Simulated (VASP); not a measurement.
**CuO (Tenorite): single point with PBE**

Crystal: CuO (Tenorite).

```xyz
4
Lattice="2.3418 -1.7113 0.0000 2.3418 1.7113 0.0000 -0.8500 0.0000 5.0579" Properties=species:S:1:pos:R:3 pbc="T T T"
Cu    0.7459   -0.8557    2.5289
Cu    1.1709    0.8557    0.0000
O     1.7043    0.2793    3.7934
O     2.1293   -0.2793    1.2645
```

```json
{
 "Program": "VASP 6.6.1",
 "Task": "single point",
 "Functional": "PBE",
 "Potentials or basis": "VASP PAW PBE potentials, release 64 (Cu, O)",
 "Cutoff": "520 eV",
 "k mesh": "10 × 10 × 5",
 "Occupations": "gaussian, width 0.027 eV",
 "Spin": "no spin polarisation",
 "Further INCAR settings": "ALGO = Normal; EDIFF = 1e-06; NBANDS = 25"
}
```

```
Pressure               : 6.4 GPa
Largest force          : 0.218 eV/Å
Band gap on the k mesh : none (metal or under the smearing width)
```

Forces in eV/Å, atoms in the order of the input:
```
Cu   0.000  0.000  0.000
Cu   0.000  0.000  0.000
O    0.000 -0.218  0.000
O    0.000  0.218  0.000
```

Stress tensor (GPa, compression positive):
```
 6.36  0.00 -1.34
 0.00  7.26  0.00
-1.34  0.00  5.67
```

Levels at points of the mesh, in eV from the Fermi level:
```csv
k point,band 13,band 14,band 15,band 16,band 17,band 18,band 19,band 20,band 21,band 22
"(0.00, 0.00, 0.00)",-2.39,-2.22,-2.16,-1.66,0.22,0.95,1.74,6.06,8.18,13.40
"(0.50, 0.00, 0.00)",-2.05,-1.60,-1.51,-1.41,0.01,0.26,4.89,6.34,6.98,11.14
"(0.50, 0.50, 0.00)",-2.14,-2.13,-1.66,-1.22,-0.66,1.08,3.37,7.13,8.54,10.06
```

Wall time 110 s on 1 thread of Intel(R) Xeon(R) Platinum 8488C (Sapphire Rapids), on a shared host, peak memory 0.24 GiB.

Caveat: the run has no spin polarisation; semilocal functionals often make such compounds metallic where correlation or magnetic order opens a gap, which also shifts bond lengths. With open d or f shells a metallic result of PBE can be an artefact of self-interaction; +U or a hybrid may open a gap.
